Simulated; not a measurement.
# CuPd (Skaergaardite): the effect of target pressure

The system is CuPd (Skaergaardite).

```
CELL_PARAMETERS angstrom
2.98800 0.00000 0.00000
0.00000 2.98800 0.00000
0.00000 0.00000 2.98800
ATOMIC_POSITIONS crystal
Pd 0.50000 0.50000 0.50000
Cu 0.00000 0.00000 0.00000
```

Alike in all runs:

- Program: an electronic-structure code
- Task: relaxation of cell and atoms
- Functional: PBEsol
- Potentials or basis: built-in PAW
- Cutoff: 420 eV (not typed: the program's choice for these potentials)
- k mesh: 9 × 9 × 9
- Occupations: fermi-dirac, width 0.05 eV
- Spin: no spin polarisation

Each run relaxes the cell or the atoms first.

| target pressure | relaxed volume (Å³/atom) |
| --- | --- |
| 0 GPa | ? |
| 2 GPa | 12.86 |
| 5 GPa | 12.67 |
| 10 GPa | 12.38 |
| 20 GPa | 11.91 |
| 30 GPa | 11.53 |

Question: What does the run with target pressure 0 GPa give?

Answer: Relaxed volume 12.99 Å³/atom.

Worked out: In Murnaghan's law V^(-B') rises as a straight line in P. The other rows fit best with B' = 5.2, V0 = 13.00 Å³/atom and B0 = 180 GPa, which gives 13.00 Å³/atom at 0 GPa, against the run's 12.99.

Caveats: the plane-wave basis is chosen anew once the cell has moved, so the energies of steps on either side of that aren't comparable; the PAW data sets come from PBE, with cores solved anew for the run's functional, which leaves a small shift of forces and pressure.

Run times: 6 timed runs behind this (PBEsol cell relaxation; inputs of 2 atoms) needed 2.1 to 4.6 s of wall time each (median 2.9 s), on 2 threads of Intel Xeon 6975P-C (Granite Rapids). Launch command: `dft run input.yaml --threads 2 --pin off --max-ram 5632MiB --backend cpu --events-out ev --progress --plain --runs-dir out`. The hosts were shared, and the program was a development build.
